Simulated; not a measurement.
SiO2 with iodine replacing O: gradients before and after relaxing the atoms

Start: a supercell of SiO2 (space group I-43m) built from a computed structure from the Materials Project (it need not be an observed phase), with all atoms left at the host's positions.

```xyz
36
Lattice="8.9170 0.0000 0.0000 0.0000 8.9170 0.0000 0.0000 0.0000 8.9170" Properties=species:S:1:pos:R:3 pbc="T T T"
Si    2.2292    0.0000    4.4585
Si    6.6877    4.4585    0.0000
Si    0.0000    2.2292    4.4585
Si    4.4585    6.6877    0.0000
Si    4.4585    0.0000    2.2292
Si    0.0000    4.4585    6.6877
Si    4.4585    2.2292    0.0000
Si    0.0000    6.6877    4.4585
Si    2.2292    4.4585    0.0000
Si    6.6877    0.0000    4.4585
Si    0.0000    4.4585    2.2292
Si    4.4585    0.0000    6.6877
I     7.6049    1.3121    4.5967
O     3.1464    5.7706    0.1382
O     4.3203    1.3121    1.3121
O     8.7788    5.7706    5.7706
O     7.6049    4.5967    1.3121
O     3.1464    0.1382    5.7706
O     1.3121    7.6049    4.5967
O     5.7706    3.1464    0.1382
O     4.5967    7.6049    1.3121
O     0.1382    3.1464    5.7706
O     1.3121    4.3203    1.3121
O     5.7706    8.7788    5.7706
O     1.3121    1.3121    4.3203
O     5.7706    5.7706    8.7788
O     4.5967    1.3121    7.6049
O     0.1382    5.7706    3.1464
O     1.3121    4.5967    7.6049
O     5.7706    0.1382    3.1464
O     3.1464    3.1464    8.7788
O     7.6049    7.6049    4.3203
O     8.7788    3.1464    3.1464
O     4.3203    7.6049    7.6049
O     3.1464    8.7788    3.1464
O     7.6049    4.3203    7.6049
```

Atoms are numbered from 1 in the order listed; like atoms form one site, named after its first atom.

The numbers come from a DFT calculation (PBE, plane waves and PAW, scalar-relativistic, 420 eV cutoff, Γ-centred 2×2×2 k-points, Fermi–Dirac smearing 0.01 eV, cell charge +1).

The largest force at the start is 59 eV/Å. Relaxing the ions at fixed cell moves them by 1.370 Å at most (atom 13, I) and 0.456 Å rms.

```json
{"site": "Si1", "atom": "1", "moved (Å)": "0.194", "first shell before": "4 O at 1.61 Å", "first shell after": "4 O at 1.61–1.64 Å", "V_zz before (10²¹ V/m²)": "-0.81", "η before": "0.64"}
{"site": "Si2", "atom": "2", "moved (Å)": "0.225", "first shell before": "4 O at 1.61 Å", "first shell after": "4 O at 1.63–1.64 Å", "V_zz before (10²¹ V/m²)": "-0.76", "η before": "0.28"}
{"site": "Si3", "atom": "3", "moved (Å)": "0.528", "first shell before": "1 I at 1.61 Å, 3 O at 1.61 Å", "first shell after": "3 O at 1.59–1.61 Å, 1 I at 2.54 Å", "V_zz before (10²¹ V/m²)": "-6.26", "η before": "0.16"}
{"site": "Si4", "atom": "4", "moved (Å)": "0.181", "first shell before": "4 O at 1.61 Å", "first shell after": "4 O at 1.63 Å", "V_zz before (10²¹ V/m²)": "-0.76", "η before": "0.24"}
{"site": "Si5", "atom": "5", "moved (Å)": "0.147", "first shell before": "4 O at 1.61 Å", "first shell after": "4 O at 1.62–1.65 Å", "V_zz before (10²¹ V/m²)": "-0.81", "η before": "0.83"}
{"site": "Si6", "atom": "6", "moved (Å)": "0.474", "first shell before": "4 O at 1.61 Å", "first shell after": "4 O at 1.61–1.65 Å", "V_zz before (10²¹ V/m²)": "-0.81", "η before": "0.89"}
{"site": "I", "atom": "13", "moved (Å)": "1.370", "first shell before": "2 Si at 1.61 Å, angle 158°", "first shell after": "2 Si at 2.54 Å, angle 111°", "V_zz before (10²¹ V/m²)": "-46.6", "η before": "0.07"}
{"site": "O14", "atom": "14", "moved (Å)": "0.611", "first shell before": "2 Si at 1.61 Å, angle 158°", "first shell after": "2 Si at 1.63 Å, angle 142°", "V_zz before (10²¹ V/m²)": "9.94", "η before": "0.07"}
{"site": "O16", "atom": "16", "moved (Å)": "0.465", "first shell before": "2 Si at 1.61 Å, angle 158°", "first shell after": "2 Si at 1.62–1.63 Å, angle 148°", "V_zz before (10²¹ V/m²)": "9.91", "η before": "0.09"}
{"site": "O20", "atom": "20", "moved (Å)": "0.475", "first shell before": "2 Si at 1.61 Å, angle 158°", "first shell after": "2 Si at 1.63 Å, angle 157°", "V_zz before (10²¹ V/m²)": "9.81", "η before": "0.06"}
{"site": "O22", "atom": "22", "moved (Å)": "0.784", "first shell before": "2 Si at 1.61 Å, angle 158°", "first shell after": "2 Si at 1.60–1.65 Å, angle 149°", "V_zz before (10²¹ V/m²)": "9.14", "η before": "0.13"}
{"site": "O30", "atom": "30", "moved (Å)": "0.235", "first shell before": "2 Si at 1.61 Å, angle 158°", "first shell after": "2 Si at 1.61–1.65 Å, angle 136°", "V_zz before (10²¹ V/m²)": "9.12", "η before": "0.07"}
```

Q: What are V_zz and η after the relaxation?

A: 

```tsv
site	atom	V_zz after	η after	change of V_zz
Si1	1	0.90	0.34	–
Si2	2	-0.88	0.82	-0.12
Si3	3	6.35	0.07	+12.61
Si4	4	-0.96	0.68	-0.20
Si5	5	1.53	0.62	–
Si6	6	1.89	0.96	–
I	13	-61.3	0.58	–
O14	14	9.57	0.26	-0.37
O16	16	10.00	0.18	+0.09
O20	20	10.73	0.10	+0.92
O22	22	9.55	0.15	+0.41
O30	30	9.44	0.44	+0.32
```

The largest change of V_zz along a kept axis is on Si3, from -6.26 to 6.35. The whole tensor moves most on I, by 95.01 along its most changed direction. In per cent, |V_zz| changes by +16 to +27 on Si, -4 to +9 on O (all sites that start above 0.5, bar those whose gradient vanishes or changes sign or whose main axis turns by over 40°). Where |V_zz| stays above 0.1 and the axes keep their order, η moves most on Si2, from 0.28 to 0.82. On O22 V_xx and V_yy change places (or their axes turn by over 50°), so the two values of η hide a larger change. V_zz changes sign on Si3 (axis turned by 15°). On I, Si5, Si1, Si6 the largest principal value lies along another axis in the second run, so the two V_zz can't be compared directly. The table leaves out 8 of the 20 sites, with |V_zz| up to 10.57; their tensors move by 3.45 at most along any direction. The statements above cover all sites. The host's own positions weren't relaxed first, so part of the change far from the defect can be the host's relaxation.

The defect repeats with the cell of 36 atoms, so it feels its images: sites between two images don't show the values beside a lone defect, and zeros or small values of η there can come from the images' arrangement. O and Si carry a gradient in the pure host already, so the values there aren't the defect's effect alone. A uniform background compensates the cell's charge. Without spin–orbit coupling the gradients at and beside I can be off by some per cent, at some sites by more.
Before: The cell keeps the host's lattice, where the PBE pressure is 18 GPa (in a charged cell this depends on the convention for the mean potential). The neighbours have not yet relaxed around the defect (largest force 59 eV/Å), so the values at and beside it are those of a strained start, not of the defect in a real crystal.
After: The relaxation keeps the site symmetry m of the start, so the impurity can move only within its mirror plane; a start off the site could end lower.

Run times: of two timed runs behind this (inputs of 36 atoms), the shorter took 76 s of wall time and the longer 7.9 min, on one thread of Arm Neoverse V2. Launch command: `dft run input.yaml --threads 1 --pin off --max-ram 3072MiB --backend cpu --events-out ev --progress --plain --runs-dir out`. The machines were shared, and the program was a development build.
